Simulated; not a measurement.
The system is Ti2GeC.

```
Ge Ti C
1.0
     3.08729    0.00000    0.00000
    -1.54365    2.67367    0.00000
     0.00000    0.00000   12.91561
Ge Ti C
2 4 2
Direct
  0.33333 0.66667 0.75000
  0.66667 0.33333 0.25000
  0.66667 0.33333 0.91066
  0.33333 0.66667 0.08934
  0.33333 0.66667 0.41066
  0.66667 0.33333 0.58934
  0.00000 0.00000 0.00000
  0.00000 0.00000 0.50000
```

The cell is a database's computed one.

Base run:

| Property | Result |
| --- | --- |
| Program | unnamed code |
| Functional | PBE0 |
| Potentials or basis | built-in PAW |
| Cutoff | 420 eV (not typed: the program's choice for these potentials) |
| k mesh | 8 × 8 × 2 |
| Occupations | fermi-dirac, width 0.05 eV |
| Spin | no spin polarisation |

Its results: band gap on the k mesh none (metal or under the smearing width); pressure -3.8 GPa; largest force 0.244 eV/Å.

Q: The run is repeated on the same cell with these changes: functional from PBE0 to HSE06. What comes out?

A: Band gap on the k mesh none (metal or under the smearing width); pressure -3.3 GPa; largest force 0.206 eV/Å.

Caveats: the PAW data sets come from PBE, with cores solved anew for the run's functional, which leaves a small shift of forces and pressure; the thresholds are loose for stress.

Wall time of the runs with 8 atoms in the input: PBE0 single point, 85 s; HSE06 band structure, 5 min. They ran on one NVIDIA H100 GPU, with 2 threads of AMD EPYC 7R13 (Zen 3). This isn't a like-for-like benchmark. The hosts were shared with other jobs. The program was a development build.
